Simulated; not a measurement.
## Point defect: F interstitial in AlN

Theory: DFT PBE, scalar-relativistic, plane waves, PAW. Run with 420 eV cutoff, 3×3×3 k-mesh, Gaussian smearing of 0.01 eV, collinear spin in charge 0 alone.

Host crystal, relaxed:

```yaml
crystal:
  lattice:
    - [3.13021, 0.00000, 0.00000]
    - [-1.56510, 2.71084, 0.00000]
    - [0.00000, 0.00000, 5.01804]
  atoms:
    - { symbol: Al, position: [0.66667, 0.33333, 0.49923] }
    - { symbol: Al, position: [0.33333, 0.66667, 0.99923] }
    - { symbol: N, position: [0.66667, 0.33333, 0.88077] }
    - { symbol: N, position: [0.33333, 0.66667, 0.38077] }
```

Supercell of 48 atoms, rows in host cell vectors: 2 0 -1; -2 -2 -1; 0 2 -1. Atoms relax at the host's cell, keeping the symmetry that the supercell leaves at the site. The cell is small, so energies carry finite-size errors of tenths of an eV. The host's Kohn–Sham gap is 4.03 eV. Atoms are taken from and returned to the elements' standard states. Charged cells are corrected for image charges with the computed static dielectric tensor (mean 8.8) and aligned with the host's potential at far atoms (alignment terms reach 0.25 eV). No band-filling term is added, and the Fermi level counts from the host's valence band top.

Starting moments were lost in some runs.

Defect: F interstitial set at (0.000, 0.000, 0.208) of the host cell. Before relaxation its nearest neighbours are 3 N at 2.00 Å, 3 Al at 2.09 Å, 3 Al at 2.32 Å.

```json
{"charge": "0", "E_f at the valence band top (eV)": "1.41", "over the neutral state (eV)": "0.00", "moment (μB)": "0.00", "largest move (Å)": "0.39", "atoms near the site": "3 Al at 1.87 Å, 6 N at 2.33 Å"}
{"charge": "-1", "E_f at the valence band top (eV)": "1.57", "over the neutral state (eV)": "0.16", "moment (μB)": "0.00", "largest move (Å)": "0.39", "atoms near the site": "3 Al at 1.87 Å, 3 N at 2.32 Å, 3 N at 2.33 Å"}
```

Among the charges computed the stable one is 0 at the valence band top, changing to -1 at 0.16 eV. In charge 0 the cell has partly filled bands: a level of the defect may be part filled, the carrier may sit in the host's bands, or levels may cross between the k points, so transitions that involve it are doubtful. Other sites of the defect weren't tried.

Cost: 6 of the runs behind this took 1.9 to 80 s of wall time each (median 4.1 s), on 1 to 4 threads of AMD EPYC 9R45 (Zen 5) or Intel Xeon Gold 6455B (Sapphire Rapids), where recorded. Of these: PBE single point (48 atoms), 4.2 s on 4 threads; PBE relaxation (2 runs, 49 atoms), 20 to 80 s each on 4 threads. Launch command of the longest: `dft run input.yaml --threads 4 --pin off --max-ram 8192MiB --backend cpu --events-out ev --progress --plain --runs-dir out`. This isn't a like-for-like benchmark. Some machines were shared, so the times are rough. The program was a development build.
